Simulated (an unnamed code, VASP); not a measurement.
**AlGaN2 in VASP and in the unnamed code**

```xyz
4
Lattice="3.1713 0.0000 0.0000 -1.5856 2.7464 0.0000 0.0000 0.0000 5.1399" Properties=species:S:1:pos:R:3 pbc="T T T"
Al    0.0000    0.0000    5.1361
Ga    1.5856    0.9155    2.5559
N     1.5856    0.9155    0.5739
N     0.0000    0.0000    3.2289
```

Alike in both runs: functional PBE; k mesh 6 × 6 × 4; occupations gaussian, width 0.1 eV; no spin polarisation.

The unnamed code relaxed the structure, and its values are those at the end. VASP's run is a single point on that final structure, the one shown.

```csv
,VASP,unnamed code
version,VASP 6.6.1,unnamed code
potentials or method,"VASP PAW PBE potentials, release 64 (Al, Ga_d, N)","scalar-relativistic, plane waves, PAW"
plane-wave cutoff (eV),520,420
valence electrons in the cell,26,26
```

The unnamed code gave:

| Item | Value |
| --- | --- |
| gap on the k mesh at the Fermi level (eV) | 2.70 |
| least direct gap on the mesh (eV) | 2.70 |
| pressure (GPa) | 0.2 |
| rms of the force components (eV/Å) | 0.003 |

Task: What did VASP give for the same quantities?

Result: gap on the k mesh at the Fermi level (eV): 2.70; least direct gap on the mesh (eV): 2.70; pressure (GPa): 0.1; rms of the force components (eV/Å): 0.007.

The unnamed code warned: «structure_snapped_to_symmetry».

PBE gaps usually lie below the measured ones, often by a third to a half.

How long it took:

|  | VASP | unnamed code |
| --- | --- | --- |
| wall time | not given | 16 s |
| run on | 1 core | 1 thread |
| processor | Intel Xeon Platinum 8488C (Sapphire Rapids) | Arm Neoverse N1 |
| launch command | `mpirun -np 1 vasp_std > vasp.out` | `dft run input.yaml --threads 1 --pin off --max-ram 2048MiB --backend cpu --events-out ev --progress --plain --runs-dir out` |

Each time is that of a single run on a shared host, so it is rough. The unnamed code's time covers its whole relaxation, of 4 steps. The unnamed code was a development build. These times show the scale of the cost.
